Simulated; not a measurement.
# Structures of HgO: which is lowest?

Plane-wave DFT with scalar-relativistic PAW potentials, cutoff 420 eV, Γ-centred meshes chosen by cell and gap, Gaussian smearing with energies taken to zero width. Every cell was relaxed (cell and atoms) in a run of its own, within the symmetry of its start. Functional: PBEsol.

Relaxed structures (starts from databases or built by putting these elements on another compound's sites):
A. F-43m, 2 atoms in the computed cell, a = 5.196 Å; sites (symmetry × multiplicity) Hg -43m × 4, O -43m × 4; start: built
B. I4/mmm, 2 atoms in the computed cell, a = 3.380 Å, c = 4.947 Å; sites (symmetry × multiplicity) Hg 4/mmm × 2, O 4/mmm × 2; start: database

Task: Rank them by energy. Could pressure change the order?

Result:
| structure | group | E − E(lowest) (meV/atom) | V (Å³/atom) | gap on mesh (eV) |
| --- | --- | --- | --- | --- |
| B | I4/mmm | 0.0 | 14.13 | 0.00 |
| A | F-43m | 8.2 | 17.54 | 0.00 |

B is lowest, 8 meV/atom under A. The lowest is also the densest of these, so pressure wouldn't bring one of the others in at first order. Other structures may lie lower than all of these, and vibrations aren't counted.

Spin-orbit coupling is left out, which matters for the bands of heavy elements.

Of two timed runs behind this (PBEsol cell relaxation; inputs of 2 atoms), the shorter took 61 s of wall time and the longer 2.9 min, on one thread of Arm Neoverse V2 or Intel Xeon Platinum 8488C (Sapphire Rapids). The hosts were shared, so the times are rough. The program was a development build.
